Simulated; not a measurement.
## Si: strain energy, fitted

Si, P6_3/mmc, a = 3.802 Å, c = 6.289 Å. This isn't the element's structure at ambient conditions. The program: LDA, PAW, 420 eV, Γ-centred 12×12×6 mesh on 4 atoms, Gaussian smearing 0.02 eV; no spin polarisation. Series: shear of c along a, cell held, atoms relaxed; x is the strain in per cent (engineering shear). y is the free energy over the unstrained cell, V0 = 19.682 Å³/atom. Symmetry makes y even in x.

| x (%) | y (meV/atom) |
| --- | --- |
| 0.0 | 0.00 |
| 1.5 | 0.67 |
| 3.0 | 2.67 |
| 4.5 | 6.01 |
| 6.0 | ? |
| 9.0 | 23.90 |

Fit y = c2 x² + c4 x⁴ to the other rows, turn c2 into a modulus, and predict the missing energy.

Least squares on the rows shown. y = 0.29727 x² − 2.7220×10⁻⁵ x⁴. In eV per unit strain² c2 is 2.973; this is the shear stiffness (E = ½ C V0 γ²): 2 × 2.973 × 160.2 / (19.682) = 48 GPa. At x = 6.0 the fit asked for gives 10.67 meV/atom. The run gave 10.67 meV/atom, the same to the digits shown.

Time and hardware: 12 of the runs behind this (inputs of 4 atoms) took 2.2 to 80 s of wall time each (median 44 s), on one thread of Intel Xeon Platinum 8488C (Sapphire Rapids) or Intel Xeon at 2.5 GHz (Skylake/Cascade Lake). The hosts were shared, so the times are rough. The program was a development build.
